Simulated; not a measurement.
**ZnNi: checking dH/dP = V**

Level of theory: DFT PBEsol, scalar-relativistic, plane waves, PAW. (420 eV cutoff, 14×14×14 k-mesh, Gaussian smearing of 0.10 eV, no spin polarisation)

The relaxed crystal:

```
Zn Ni
1.0
     2.84164    0.00000    0.00000
     0.00000    2.84164    0.00000
     0.00000    0.00000    2.84164
Zn Ni
1 1
Direct
  0.50000 0.50000 0.50000
  0.00000 0.00000 0.00000
```

Cell and atoms were relaxed at each target pressure within the start's symmetry (Pm-3m), at zero temperature; other phases can be more stable under pressure. H = E + PV with P the target; E is the free energy at the smearing used, whose derivative the pressure is, per atom and counted from zero pressure. Spin polarisation was left out, and a magnetic state may lie lower. The mesh named is that at zero pressure; some other pressures ran on another.

```tsv
P (GPa)	V (Å³/atom)	E − E0 (meV)	H − H0 (meV)
0	11.473	0.0	0.0
2	11.344	0.8	142.4
5	11.163	4.8	353.1
10	10.899	17.0	697.3
20	10.456	58.0	1363.2
40	9.791	179.9	2624.2
```

Problem. Thermodynamics gives dH/dP = V along a relaxed path. Integrate V over P by the trapezoid rule and compare with the computed enthalpies.

Solution. With 1 eV/Å³ = 160.22 GPa, each step adds the mean volume times ΔP / 160.22:
```
P (GPa)  ∫V dP (meV) H − H0 (meV) difference (meV)
      2        142.4         142.4               0.0
      5        353.1         353.1               0.0
     10        697.4         697.3               0.1
     20       1363.8        1363.2               0.6
     40       2627.5        2624.2               3.3
```

V(P) curves upward, so the trapezoid rule runs high; integrating a smooth curve through the same points (P as a polynomial of degree 4 in ln V) puts that excess at about 3.1 meV at 40 GPa, against the 3.3 meV found.

Problem. At 40 GPa, how much of the enthalpy change is stored energy and how much is the PV term?

Solution. E rises by 180 meV/atom and PV is 40 × 9.791 / 160.22 = 2444 meV/atom, so PV makes 93 % of ΔH. So between rival structures at high pressure a small difference in volume can outweigh the difference in energy: 1 % of this volume is worth 24.4 meV/atom at this pressure.

Problem. What bulk modulus do the lowest pressures give?

Solution. From the pressures that the runs reached, -1.99 GPa (11.611 Å³) and 2.01 GPa (11.344 Å³), B = −ΔP/Δln V = 4.00 / 0.0233 = 172 GPa, a mean over that range.

Time and hardware: 7 of the runs behind this (inputs of 2 atoms) took 6.1 to 16 s of wall time each (median 12 s), on one thread of Arm Neoverse V2. Among them: PBEsol cell relaxation, 6.1 s. Launch command of the longest: `dft run input.yaml --threads 1 --pin off --max-ram 2560MiB --backend cpu --events-out ev --progress --plain --runs-dir out`. The hosts were shared, so the times are rough. The program was a development build.
